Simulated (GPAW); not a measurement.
A run of GPAW 26.7.0:

run.py

```python
import numpy as np
from ase.dft.bandgap import bandgap
from ase.io import read, write
from gpaw import GPAW, PW
from gpaw.response.bse import BSE

atoms = read('HfS2.xyz')

calc = GPAW(mode=PW(400),
            xc='PBE',
            kpts={'size': (7, 7, 4), 'gamma': True},
            occupations={'name': 'fermi-dirac', 'width': 0.001},
            setups={'Hf': ':d,8.0'},
            nbands=24,
            convergence={'density': 1e-06},
            maxiter=150,
            txt='gpaw.txt')
atoms.calc = calc
energy = atoms.get_potential_energy()
calc.write('gs.gpw')
write('result.traj', atoms)
print(f'Energy: {energy:.6f} eV')
print('Fermi level:', round(calc.get_fermi_level(), 4), 'eV')
print(f'Gap: {bandgap(calc)[0]:.4f} eV, direct: {bandgap(calc, direct=True)[0]:.4f} eV')

dense = calc.fixed_density(kpts={'size': (6, 6, 3), 'gamma': True},
                           nbands=78, convergence={'bands': 72},
                           update_fermi_level=True, txt='dense.txt')
dense.write('dense.gpw', mode='all')
gap = bandgap(dense, direct=True)[0]
print(f'Direct gap on the dense mesh: {gap:.4f} eV')

bse = BSE('dense.gpw',
          ecut=50,
          valence_bands=range(9, 12),
          conduction_bands=range(12, 16),
          nbands=72,
          mode='BSE',
          integrate_gamma='sphere',
          direction=0,
          txt='bse.txt',
          eshift=1)
bse.get_dielectric_function(w_w=np.linspace(0, 13, 261), eta=0.1, filename='bse.csv', write_eig='eig.dat')
_, energies, weights = np.loadtxt('eig.dat', unpack=True)
bright = energies[weights > 1e-3 * weights.max()]
print(f'Lowest exciton {energies.min():.4f} eV, lowest bright one {bright.min():.4f} eV')
```

File HfS2.xyz:

```xyz
3
Lattice="3.6396641800 0.0000000000 0.0000000000 -1.8198320900 3.1520416411 0.0000000000 0.0000000000 0.0000000000 6.0555624700" Properties=species:S:1:pos:R:3 pbc="T T T"
Hf     0.0122893261     -0.0068367783     -0.0060434513
S     -0.0043548582      2.0970123273      1.4281256862
S      1.8300540868      1.0551616996      4.6322691226
```

Potentials or basis: GPAW PAW data sets (gpaw-data 1.2.1), pw.

Command:

```bash
$ OMP_NUM_THREADS=1 python run.py
```

Hardware: 1 thread of Arm Neoverse V1, with other jobs on the host.

Question: Estimate the wall time of this run.

Answer: It took 20 min on 1 thread of Arm Neoverse V1, with other jobs on the host, peak memory 0.54 GiB. Counts: scf iterations 36, plane waves 1285, bands 24, k points 99.
